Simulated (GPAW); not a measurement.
PrO:

```xyz
2
Lattice="0.0000 2.5394 2.5394 2.5394 0.0000 2.5394 2.5394 2.5394 0.0000" Properties=species:S:1:pos:R:3 pbc="T T T"
Pr    0.0000    0.0000    0.0000
O     2.5394    2.5394    2.5394
```

The cell comes from a database or a generator and needn't be the stable form of this composition.

* Program: GPAW 26.7.0
* Task: relaxation of cell and atoms
* Functional: PBE
* Potentials or basis: GPAW PAW data sets (gpaw-data 1.2.1)
* Cutoff: 800 eV
* Basis: pw
* k mesh: 7 × 7 × 7
* Occupations: fermi-dirac, width 0.05 eV
* Spin: collinear spin, ferromagnetic start
* Starting moments: [2.0, 0.0] μB

At the start: pressure -4.7 GPa; volume 16.37 Å³/atom.

Task: How do energy, volume and symmetry change on relaxing?

Result: Over 4 steps the energy falls by 12.1 meV/atom and the volume is 15.69 Å³/atom (-4.2 %); space group Fm-3m (No. 225, to 0.05 Å); moment 2.32 μB per cell.

The path:
| step | energy change (eV) | largest force (eV/Å) | pressure (GPa) | volume (Å³) |
| --- | --- | --- | --- | --- |
| 1 | 0.0000 | 0.0000 | -4.73 | 32.75 |
| 2 | -0.0095 | 0.0000 | -3.71 | 32.41 |
| 3 | -0.0242 | 0.0000 | 0.41 | 31.26 |
| 4 | -0.0242 | 0.0000 | -0.03 | 31.37 |

Final structure:
```xyz
2
Lattice="0.0000 2.5033 2.5033 2.5033 0.0000 2.5033 2.5033 2.5033 0.0000" Properties=species:S:1:pos:R:3 pbc="T T T"
Pr    0.0000    0.0000    0.0000
O     2.5033    2.5033    2.5033
```

Caveat: one-centre terms of the f shell are cut off; the magnetic or orbital state may not be the lowest; each step starts from the last one's moments, so a moment once lost doesn't come back; the real-space grid changes only in steps as the cell moves; without U or exact exchange the f levels are misplaced, which can close gaps and shift moments and volumes.

Timing: the PBE cell relaxation behind this (2 atoms in its input) took 3 min (wall time) on one thread of Arm Neoverse V1. The host was shared, so the time is rough.
